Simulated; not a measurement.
# CuF2 (P2_1/c): equation of state

One table from this session's results is given with a row withheld; the runs are named, their logs left out.

Program: an electronic-structure code. Level of theory: DFT PBE, scalar-relativistic, plane waves, PAW. These are calculated values, not measurements.

The runs add the D3(BJ) dispersion term to the functional named. Spin polarisation is switched off on purpose; where the compound carries moments, volume, stiffness and gap are then not the real material's.

**Starting point**

The structure is monoclinic, space group P2_1/c (No. 14). Conventional cell: a = 3.304 Å, b = 4.657 Å, c = 5.387 Å, α = 90.00°, β = 120.87°, γ = 90.00°. Around Cu (site symmetry -1) lie 4 F at 1.92 to 1.93 Å. F (site symmetry 1) is surrounded by 2 Cu at 1.92 to 1.93 Å.

Coordinates:

```
Cu F
1.0
     3.30404    0.00000    0.00337
     0.00000    4.65694    0.00000
    -2.76884    0.00000    4.62083
Cu F
2 4
Direct
  0.00000 0.00000 0.00000
  0.00000 0.50000 0.50000
  0.24178 0.29166 0.29321
  0.75822 0.79166 0.20679
  0.75822 0.70834 0.70679
  0.24178 0.20834 0.79321
```

An earlier run at PBE left this cell at 11.857 Å³/atom and 0.00 GPa (10×6×6 mesh).

Volume factors to run: 0.980, 1.020, 0.960, 1.040.

The first run:

input.yaml

```yaml
crystal:
  lattice:
    - [3.2818620237, 0.0, 0.0033510409]
    - [0.0, 4.6256846188, 0.0]
    - [-2.7502530277, 0.0, 4.5898189414]
  atoms:
    - { symbol: Cu, position: [0.0, 0.0, 0.0] }
    - { symbol: Cu, position: [0.0, 0.5, 0.5] }
    - { symbol: F, position: [0.241778602, 0.2916578848, 0.2932051574] }
    - { symbol: F, position: [0.758221398, 0.7916578848, 0.2067948426] }
    - { symbol: F, position: [0.758221398, 0.7083421152, 0.7067948426] }
    - { symbol: F, position: [0.241778602, 0.2083421152, 0.7932051574] }
basis:
  ecutwfc: 420
  ecutrho_ratio: 4
kpoints:
  mp_grid: { grid: [10, 6, 6] }
hamiltonian:
  xc: pbe
  dispersion: d3bj
scf:
  occupations: { method: gaussian, width: 0.05 }
output:
  forces: true
  stress: true
  eigenvalues: true
relax:
  f_tol: 0.01
  max_steps: 40
  cell: { stress_tol: 0.1, fix: [volume] }
```

Launch:

```console
dft run input.yaml --threads 2 --pin off --max-ram 5120MiB --backend cpu --events-out ev --progress --plain --runs-dir out
```

Among the steps run: Scaling the volume by 0.980; Scaling the volume by 1.020; Volume × 0.960; At 1.040 of the relaxed volume.

One of the session's tables, all rows but one given; the rest of the session is left out.

It belongs to the step «The fit». 

```
volume (Å³/atom)  energy (meV/atom)  pressure (GPa)
          11.383               3.78            2.72
          11.620                  ?               ?
          11.857               0.00            0.00
          12.094               0.77           -1.09
          12.331               2.85           -1.89
```

**Question.** Estimate the row for volume (Å³/atom) = 11.620.

Worked estimate for «energy (meV/atom)». A straight line through the neighbours (11.383, 3.78) and (11.857, 0.00) gives 3.78 + (0.00 − 3.78) × (11.620 − 11.383) / (11.857 − 11.383) = 1.89; a parabola fitted to 3 rows on both sides gives 1.00.

As computed: energy (meV/atom): 0.90; pressure (GPa): 1.29. In «energy (meV/atom)» the line misses by +0.99 and the parabola by +0.10.

Cost: 5 of the runs behind this (inputs of 6 atoms) took 50 to 68 s of wall time each (median 58 s), on 2 threads of Arm Neoverse V1. The hosts were shared, and the program was a development build.
